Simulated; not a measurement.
SnS:

```
Sn S
1.0
    11.20000    0.00000    0.00000
     0.00000    3.98700    0.00000
     0.00000    0.00000    4.33400
Sn S
4 4
Direct
  0.88060 0.75000 0.88020
  0.61940 0.25000 0.38020
  0.38060 0.75000 0.61980
  0.11940 0.25000 0.11980
  0.14920 0.75000 0.52070
  0.35080 0.25000 0.02070
  0.64920 0.75000 0.97930
  0.85080 0.25000 0.47930
```

```yaml
Program: an electronic-structure code
Task: relaxation of cell and atoms
Functional: PBE
Potentials_or_basis: built-in PAW
Cutoff: "420 eV (not typed: the program's choice for these potentials)"
k_mesh: 3 × 7 × 6
Occupations: fermi-dirac, width 0.05 eV
Spin: no spin polarisation
```

At the start: volume 24.19 Å³/atom.

Problem. Where does the relaxation end?

Solution. It ends after 7 steps and the volume is 25.64 Å³/atom (+6.0 %); space group Pnma (No. 62, to 0.05 Å).

Step by step:
| step | energy change (eV) | largest force (eV/Å) | volume (Å³) |
| --- | --- | --- | --- |
| 1 | 0.0000 | 0.1286 | 193.53 |
| 2 | -0.0013 | 0.0875 | 217.95 |
| 3 | -0.0599 | 0.0187 | 207.71 |
| 4 | -0.0617 | 0.0221 | 207.04 |
| 5 | -0.0635 | 0.0139 | 205.03 |
| 6 | -0.0635 | 0.0069 | 205.15 |
| 7 | -0.0657 | 0.0066 | 205.15 |

Final structure:
```
Sn S
1.0
    11.45491    0.00000    0.00000
     0.00000    4.02319    0.00000
     0.00000    0.00000    4.45149
Sn S
4 4
Direct
  0.87843 0.75000 0.86967
  0.62157 0.25000 0.36967
  0.37843 0.75000 0.63033
  0.12157 0.25000 0.13033
  0.15033 0.75000 0.52290
  0.34967 0.25000 0.02290
  0.65033 0.75000 0.97710
  0.84967 0.25000 0.47710
```

Caveat: the plane-wave basis is chosen anew once the cell has moved, so the energies of steps on either side of that aren't comparable.

Cost: the PBE cell relaxation behind this (8 atoms in its input) needed 39 s (wall time) on 4 threads of Intel Xeon at 2.7 GHz, with a peak memory of 0.74 GiB. Command: `dft run input.yaml --threads 4 --pin off --max-ram 11264MiB --backend cpu --events-out ev --progress --plain --runs-dir out`. The host was shared, and the program was a development build.
